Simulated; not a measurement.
# GaNi: one crystal by all-electron and frozen-core methods

Aim: solve GaNi at one geometry with LAPW, all electrons and frozen-core PAW, and see where they agree. These runs are one point of a series: no spin polarisation.

Method: DFT PBE, with the methods named in each step.

1 further run of the same task is left out (it didn't finish). Runs told in other sessions of the task aren't counted.

## (1) The structure to begin with

It takes space group Pm-3m (No. 221, cubic). Conventional cell: a = 2.886 Å, b = 2.886 Å, c = 2.886 Å, α = 90.00°, β = 90.00°, γ = 90.00°. Ga (site symmetry m-3m) has 8 Ni at 2.50 Å in its first shell of neighbours. Ni (site symmetry m-3m) is surrounded by 8 Ga at 2.50 Å.

As a file:

```
CELL_PARAMETERS angstrom
2.88600 0.00000 0.00000
0.00000 2.88600 0.00000
0.00000 0.00000 2.88600
ATOMIC_POSITIONS crystal
Ga 0.00000 0.00000 0.00000
Ni 0.50000 0.50000 0.50000
```

The geometry is a database entry used as it stands. It may stem from high pressure or temperature, or be incomplete, so it serves as a test cell.

Atoms are numbered in the order of the input: Ga1, Ni2.

## (2) LAPW, all electrons

Input file input.yaml:

```yaml
crystal:
  lattice:
    - [2.886, 0.0, 0.0]
    - [0.0, 2.886, 0.0]
    - [0.0, 0.0, 2.886]
  atoms:
    - { symbol: Ga, position: [0.0, 0.0, 0.0] }
    - { symbol: Ni, position: [0.5, 0.5, 0.5] }
kpoints:
  mp_grid: { grid: [14, 14, 14] }
scf:
  occupations: { method: fermi_dirac, width: 0.08 }
hamiltonian:
  xc: pbe
  pseudopotentials: { kind: all_electron, lapw: { basis_error: 0.00025 } }
output:
  forces: true
  stress: true
  eigenvalues: true
  dos: { projected: true, de: 0.2, e_range: [-14, 8] }
```

Started as:

```
> dft run input.yaml --threads 1 --pin off --max-ram 3072MiB --backend cpu --events-out ev --progress --plain --runs-dir out
```

Output (excerpt; [...] marks lines left out):

```text
Ga: projections on atomic orbitals take those of the free atom 1s2 2s2 2p6 3s2 3p6 3d10 4s2 4p1, of charge +0.00 (hamiltonian.pseudopotentials.projection_atoms)
Ni: projections on atomic orbitals take those of the free atom 1s2 2s2 2p6 3s2 3p6 3d8 4s2, of charge +0.00 (hamiltonian.pseudopotentials.projection_atoms)
LAPW: plane waves up to 9.656 Å⁻¹, error target 2.5e-4 eV per atom; small_component_spin mean_spin; Ni in spheres of 1.250 Å, 18 of its electrons in bands, Dirac shells []; Ga in spheres of 1.250 Å, 21 of its electrons in bands, Dirac shells []
[...]
Pseudopotentials: kind: all_electron
Pseudopotential: Ga, LAPW, valence charge 21, Koelling and Harmon's equation, gaussian nucleus
Pseudopotential: Ni, LAPW, valence charge 18, Koelling and Harmon's equation, gaussian nucleus
Functional definition: PBE
[...]
Crystal: 2 atoms, lattice volume = 24.037 Å³
Basis set: ecut = 355.2292336105293 eV, 365 PW (Γ), exchange–correlation at level 2
Bands: 24, of which v1, the nominal top of the filled ones, is band 20 counted from 1 (19 counted from 0)
Symmetry: 48 space group operations
Space group: Pm-3m (ITA 221), of the structure as read, at distance tolerance 2.9e-5 Å
k-points: 120 of 2744
[...]
SCF iter   1: F=—  HF=-94284.449550 eV  |F-HF|=—  |Δ(HF+E_count)|=         —  Δρ=6.10e-2  dr2=1.40e0  ethr=3.59e-3  ⟨swp⟩=2.1  Hψ=18443  notcnv=0
[...]
SCF iter   9: F=-94283.407211 eV  HF=-94283.407211 eV  |F-HF|=4.01e-8  |Δ(HF+E_count)|=   1.10e-6  Δρ=6.15e-6  dr2=1.20e-8  ethr=4.50e-9  ⟨swp⟩=2.0  Hψ=8123  notcnv=0
[...]
SCF converged after 9 iterations
Free energy (F): -94283.407211 eV
[...]
E sigma→0 (E₀):  -94283.397826 eV
Entropy (-TS):   -0.018771 eV (-9.385 meV/atom)
Fermi energy:    18.424465 eV
[...]
--- Forces (eV/Å), atoms counted from 1 ---
  atom   1  Ga    -0.00000000     0.00000000     0.00000000
  atom   2  Ni     0.00000000     0.00000000     0.00000000
[...]
--- Stress (GPa, compression-positive) ---
        5.598974       0.000000       0.000000
        0.000000       5.598974       0.000000
        0.000000       0.000000       5.598974
  P = ⅓ Tr σ = 5.5990 GPa (55.990 kbar)
--- Band table (eV; the first three rows and the last of 120) ---
  k-point 0: bands = ["-125.5015", "-84.8112", "-76.2320", "-76.2320", "-76.2320", "-45.2234", "-45.2234", "-45.2234", "3.1242", "3.1242", "3.4630", "3.4630", "3.4630", "6.1773", "15.4970", "15.4970", "17.0027", "17.0027", "17.0027", "23.3279", "23.3279", "23.3279", "28.9157", "28.9157"]
[...]
```

Wall time 34 s (1 thread of Arm Neoverse V1, shared host); peak memory 0.57 GiB.

Read from it: pressure 5.60 GPa; no gap.

States per cell, counted by energy window (eV from the Fermi level, on a grid of 0.20 eV):

```
from  to  total  Ni 3d  Ga 4p  Ga 4s
 -10  -9   0.27   0.00   0.10   0.12
  -9  -8   0.38   0.02   0.13   0.19
  -8  -7   0.44   0.04   0.14   0.22
  -7  -6   0.46   0.10   0.15   0.18
  -6  -5   0.42   0.11   0.19   0.08
  -5  -4   0.76   0.27   0.36   0.06
  -4  -3   1.52   0.86   0.56   0.05
  -3  -2   2.96   2.61   0.27   0.01
  -2  -1   4.13   3.89   0.15   0.01
  -1   0   1.22   0.96   0.19   0.03
   0   1   0.68   0.34   0.22   0.07
   1   2   0.48   0.16   0.16   0.11
   2   3   0.78   0.19   0.22   0.24
   3   4   0.76   0.11   0.26   0.15
   4   5   0.72   0.08   0.33   0.11
```

## (3) Frozen-core PAW

input.yaml, as its differences from that of step 2:

```diff
@@ -14,3 +14,3 @@
   xc: pbe
-  pseudopotentials: { kind: all_electron, lapw: { basis_error: 0.00025 } }
+  pseudopotentials: { kind: paw }
 output:
@@ -19,2 +19,2 @@
   eigenvalues: true
-  dos: { projected: true, de: 0.2, e_range: [-14, 8] }
+  efg: { contact_densities: true }
```

Started as:

```
> dft run input.yaml --threads 1 --pin off --max-ram 3072MiB --backend cpu --events-out ev --progress --plain --runs-dir out
```

Output (excerpt; [...] marks lines left out):

```text
[...]
Pseudopotentials: kind: paw
Pseudopotential: Ga, paw, valence charge 13, recommended cutoff 420 eV (normal)
Pseudopotential: Ni, paw, valence charge 18, recommended cutoff 420 eV (normal)
[... 1 set-up line as earlier in the session ...]
[...]
Crystal: 2 atoms, lattice volume = 24.037 Å³
Basis set: ecut = 420 eV, 461 PW (Γ), exchange–correlation on 40×40×40 points (8 copies of the dense FFT grid, shifted against one another)
Bands: 20, of which v1, the nominal top of the filled ones, is band 16 counted from 1 (15 counted from 0)
[... 2 set-up lines as earlier in the session ...]
k-points: 120 of 2744
[...]
SCF iter   1: F=—  HF=-9623.443098 eV  |F-HF|=—  |Δ(HF+E_count)|=         —  Δρ=1.29e-3  dr2=8.69e-5  ethr=1.77e-3  ⟨swp⟩=5.3  Hψ=9981  notcnv=0
[...]
  atom   1  Ga    -0.00000000     0.00000000     0.00000000
  atom   2  Ni     0.00000000    -0.00000000    -0.00000000
[...]
--- Stress (GPa, compression-positive) ---
        5.549660       0.000000       0.000000
       -0.000000       5.549660      -0.000000
        0.000000      -0.000000       5.549660
  P = ⅓ Tr σ = 5.5497 GPa (55.497 kbar)
--- PAW observables at the nuclei: V_zz in 10²¹ V/m², potentials from the cell's mean, atoms counted from 1 ---
  atom   1  Ga V_zz =    +0.000000   η = 0.0000   by run symmetry: forbidden
            electrostatic potential = -4139.553544 V   contact ρ = 187410.215229 e/Å³
  atom   2  Ni V_zz =    -0.000000   η = 0.0000   by run symmetry: forbidden
            electrostatic potential = -3575.982611 V   contact ρ = 130398.251881 e/Å³
--- Band table (eV; the first three rows and the last of 120) ---
  k-point 0: bands = ["-86.4913", "-46.9048", "-46.9048", "-46.9048", "1.4401", "1.4401", "1.7783", "1.7783", "1.7783", "4.4936", "13.8144", "13.8144", "15.3207", "15.3207", "15.3207", "21.6493", "21.6493", "21.6493", "27.2347", "27.2347"]
[...]
```

Wall time 4.5 s (1 thread of Arm Neoverse V1, shared host); peak memory 0.38 GiB.

In short: pressure 5.55 GPa; no gap.

## (4) The methods compared

```
method  pressure (GPa)  SCF cycles, by the record's count
  LAPW            5.60                                  9
   PAW            5.55                                  6
```

## (5) Outcome

| quantity | value |
| --- | --- |
| pressure | LAPW 5.60, PAW 5.55 GPa |
| gap (LAPW) | none |

**Reading.** At this geometry the cell is under compression of 5.6 GPa, so it would expand if let go. With 39 electrons in the bands of a cell, and no spin, a band must be partly filled: it is a metal at this level. Ni 3d carries the largest share, 63 %, of the projected states within 0.3 eV of the Fermi level. The projection holds only the free atom's occupied shells (Ga 4s, Ga 4p, Ni 4s, Ni 3d in this range). PAW lies -0.05 GPa from LAPW in pressure. LAPW took about 8 times as long as PAW (34 s against 4.5 s, on a shared host and with the outputs that each input asks for). Spin polarisation is left out here, though a magnetic state may lie well lower.
